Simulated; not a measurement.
A 5-atom cell of KCdF₃ (Pm-3m) from a materials database, relaxed with r2SCAN. The symmetry is Pm-3m (No. 221, cubic); a = 4.386 Å in the conventional setting, 16.87 Å³ an atom. K is surrounded by 12 F at 3.10 Å; Cd is surrounded by 6 F at 2.19 Å; F is surrounded by 2 Cd at 2.19 Å and 4 K at 3.10 Å.

The axes x, y and z are those of this cell:
```
CELL_PARAMETERS angstrom
4.38568 0.00000 0.00000
0.00000 4.38568 0.00000
0.00000 0.00000 4.38568
ATOMIC_POSITIONS crystal
K 0.00000 0.00000 0.00000
Cd 0.50000 0.50000 0.50000
F 0.00000 0.50000 0.50000
F 0.50000 0.00000 0.50000
F 0.50000 0.50000 0.00000
```

Unstrained: With PBE the valence top lies at R and the conduction bottom at Γ, 3.121 eV higher; the smallest vertical gap, at Γ, is 4.883 eV. r2SCAN gives an indirect gap of 3.836 eV, from R to Γ; the least direct gap is 5.692 eV at Γ. With HSE06 the valence top lies at R and the conduction bottom at Γ, 5.110 eV higher; the smallest vertical gap, at Γ, is 7.067 eV. Meshes: PBE 6×6×6, r2SCAN 6×6×6, HSE06 4×4×4. Strains are changes of length per length. After each strain the atoms were relaxed again with r2SCAN within the symmetry that the strain leaves, so tilts or polar shifts that break it weren't tested; points keep the names that they have in the unstrained zone. No spin polarisation and no zero-point or thermal motion.

Problem. One strain changed the r2SCAN stress by xx +3.69, yy +0.92, zz +0.92 GPa (compression positive) and the gap by -0.070 eV (PBE), -0.077 eV (r2SCAN), -0.072 eV (HSE06). Which kind of strain was it, and roughly how large?

Solution. Uniaxial -2.49 % along x, other directions held. The pattern of the stress gives the kind; the size needs the stiffness, so it is an estimate.

Problem. One strain changed the r2SCAN stress by xx -1.66, yy -1.66, zz -5.31 GPa (compression positive) and the gap by -0.173 eV (PBE), -0.182 eV (r2SCAN), -0.196 eV (HSE06). Which kind of strain was it, and roughly how large?

Solution. Uniaxial +5.66 % along z, other directions held. The pattern of the stress gives the kind; the size needs the stiffness, so it is an estimate.

Problem. One strain changed the r2SCAN stress by xx -2.69, yy -2.69, zz -1.18 GPa (compression positive) and the gap by -0.071 eV (PBE), -0.072 eV (r2SCAN), -0.081 eV (HSE06). Which kind of strain was it, and roughly how large?

Solution. Biaxial +1.87 % in x and y, z held. The pattern of the stress gives the kind; the size needs the stiffness, so it is an estimate.

The runs are scalar-relativistic, without spin-orbit coupling.

The meshes of the hybrids are coarse, so their gaps aren't converged to the digits shown.

Wall times with 5 atoms in the input: PBE single point (4 runs), 1.2 to 2 s each; r2SCAN single point (4 runs), 2.5 to 6.3 s each; HSE06 single point (4 runs), 26 to 38 s each. They ran on 4 threads of Arm Neoverse V1. Launch command: `dft run input.yaml --threads 4 --pin off --max-ram 4608MiB --backend cpu --events-out ev --progress --plain --runs-dir out`. This isn't a like-for-like benchmark. The hosts were shared, and the program was a development build.
